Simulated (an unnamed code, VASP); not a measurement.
## TaS2: VASP beside the unnamed code

Contents of INCAR:

```
PREC = Accurate
ENCUT = 520
EDIFF = 1E-6
ISMEAR = 0
SIGMA = 0.028000000000000004
LREAL = False
LASPH = True
NELM = 80
ALGO = Normal
ISIF = 2
LWAVE = False
LCHARG = False
GGA = PE
```

File KPOINTS:

```
regular mesh
0
Gamma
  9 9 5
```

Contents of POSCAR:

```
TaS2
1.0
    3.3500000000      0.0000000000      0.0000000000
   -1.6750000000      2.9011851027      0.0000000000
    0.0000000000      0.0000000000      5.8600000000
Ta S
1 2
Direct
    0.0000000000      0.0000000000      0.0000000000
    0.6666666667      0.3333333333      0.7500000000
    0.3333333333      0.6666666667      0.2500000000
```

input.yaml

```yaml
crystal:
  lattice:
    - [3.35, 0.0, 0.0]
    - [-1.675, 2.9011851027, 0.0]
    - [0.0, 0.0, 5.86]
  atoms:
    - { symbol: Ta, position: [0.0, 0.0, 0.0] }
    - { symbol: S, position: [0.6666666667, 0.3333333333, 0.75] }
    - { symbol: S, position: [0.3333333333, 0.6666666667, 0.25] }
hamiltonian:
  xc: pbe
  pseudopotentials: { kind: paw }
kpoints:
  mp_grid: { grid: [9, 9, 5] }
scf:
  occupations: { method: gaussian, width: 0.028 }
output:
  forces: true
  stress: true
  eigenvalues: true
```

Alike in both runs: task single point; functional PBE; k mesh 9 × 9 × 5; occupations gaussian, width 0.028 eV; no spin polarisation.

|  | VASP | unnamed code |
| --- | --- | --- |
| version | VASP 6.6.1 | unnamed code |
| potentials or method | VASP PAW PBE potentials, release 64 (Ta_pv, S) | unnamed-code PAW |
| plane-wave cutoff (eV) | 520 | 420 |
| valence electrons in the cell | 23 | 25 |

```csv
,VASP,unnamed code,unnamed code less VASP
gap on the k mesh at the Fermi level (eV),none,none,-
pressure (GPa),9.1,9.1,0.00
largest component of the traceless stress (GPa),3.40,3.34,-0.069
rms of the force components (eV/Å),0.594,0.588,-0.0058
```

Atom by atom the forces differ by 0.006 eV/Å (rms over components). A gap of «none» marks a metal or a gap that the smearing closes. The two sets of potentials don't hold the same shells in valence.

Caveats: this functional lacks dispersion, which binds the layers, so the pressure and a relaxed spacing across them are unreliable; forces of over 1 eV/Å show positions far from the minimum, so gaps and moduli don't describe the material at rest. The runs have no spin-orbit coupling, so splittings on Ta are missing.

How long it took:

- unnamed code: 2.9 s of wall time on 2 threads of an Intel Xeon at 2.5 GHz (Skylake/Cascade Lake), started by `dft run input.yaml --threads 2 --pin off --max-ram 5632MiB --backend cpu --events-out ev --progress --plain --runs-dir out`.

Each time is that of a single run on a shared host, so it is rough. A time includes anything else that the run computed. The unnamed code was a development build. These times show the scale of the cost.
